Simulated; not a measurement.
# NbRu: the change of energy less free atoms and pressure with volume scale

All results are calculated. Periodic Kohn-Sham DFT of a crystal at fixed atoms, scaled to volume_scale times the given cell; pressure positive in compression, energy less spherical unpolarised free atoms, largest_vzz the field gradient of largest size among the nuclei.

The cell before it is scaled or strained (space group P4/mmm, No. 123):
```
CELL_PARAMETERS angstrom
3.00000 0.00000 0.00000
0.00000 3.00000 0.00000
0.00000 0.00000 3.38000
ATOMIC_POSITIONS crystal
Nb 0.00000 0.00000 0.00000
Ru 0.50000 0.50000 0.50000
```

Settings of every row: method all-electron LAPW; functional PBE; relativity scalar; k mesh 11x11x10; filling fermi-dirac; smearing width 0.05 eV; basis error target 0.5 meV/atom; nucleus gaussian.

Atom start moment: 0 on all atoms.

| row | volume scale | V (Å³/atom) | energy less free atoms (eV/atom) | pressure (GPa) |
| --- | --- | --- | --- | --- |
| 1 | 0.9405 | 14.305 | -9.7419 | 32.832 |
| 2 | 0.98 | 14.906 | -9.8382 | 18.964 |
| 3 | 1 | 15.21 | -9.8684 | 12.925 |
| 4 | 1.02 | 15.514 | -9.8876 | 7.465 |
| 5 | 1.06 | 16.123 | ? | ? |

Question: what energy less free atoms and pressure should row 5 give?

Worked fit of energy less free atoms. Take u = (V_r/V)^(2/3) − 1 with V_r = 15.058 Å³ an atom, which is twice the finite (Eulerian) strain; such expansions in the strain, on which the Birch-Murnaghan equation of state is built, carry the rest volume and the bulk modulus. The shown rows have u = 0.03479, 0.00679, -0.00667, -0.01969. Least squares give energy less free atoms = −9.85474 + 2.2381 × u + 28.899 × u² eV/atom; a straight line predicts inner rows, each left out in turn, worse (root mean square 0.013 against 3.3e-05 eV/atom). All shown rows lie on it to the printed digit. The withheld row has u = -0.04454, so the fit gives −9.85474 + 2.2381 × (-0.04454) + 28.899 × (-0.04454)² = -9.8971 eV/atom.

The calculation gave -9.8975 eV/atom. The fit lies 0.0004 eV/atom (0.26 % of the column's range) above it; its largest miss of a shown row is 0.0000 eV/atom. This row lies beyond the range of the fit.

Worked fit of pressure. Take u = (V_r/V)^(2/3) − 1 with V_r = 15.058 Å³ an atom, which is twice the finite (Eulerian) strain; such expansions in the strain, on which the Birch-Murnaghan equation of state is built, carry the rest volume and the bulk modulus. The shown rows have u = 0.03479, 0.00679, -0.00667, -0.01969. Least squares give pressure = 15.8667 + 448.708 × u + 1119.19 × u² GPa; a straight line predicts inner rows, each left out in turn, worse (root mean square 0.51 against 0.0028 GPa). The rows lie off it by 0.000, -0.001, 0.001, -0.001. The withheld row has u = -0.04454, so the fit gives 15.8667 + 448.708 × (-0.04454) + 1119.19 × (-0.04454)² = -1.898 GPa.

The calculation gave -1.936 GPa. The fit lies 0.038 GPa (2 % of the value, 0.11 % of the column's range) above it; its largest miss of a shown row is 0.001 GPa. This row lies beyond the range of the fit.

Timing: 5 timed runs behind this (inputs of 2 atoms) took 25 to 33 s of wall time each (median 25 s), on one thread (processor not recorded). Launch command: `dft run input.yaml --threads 1 --pin off --max-ram 2048MiB --backend cpu --events-out ev --progress --plain --runs-dir out`. The program was a development build.
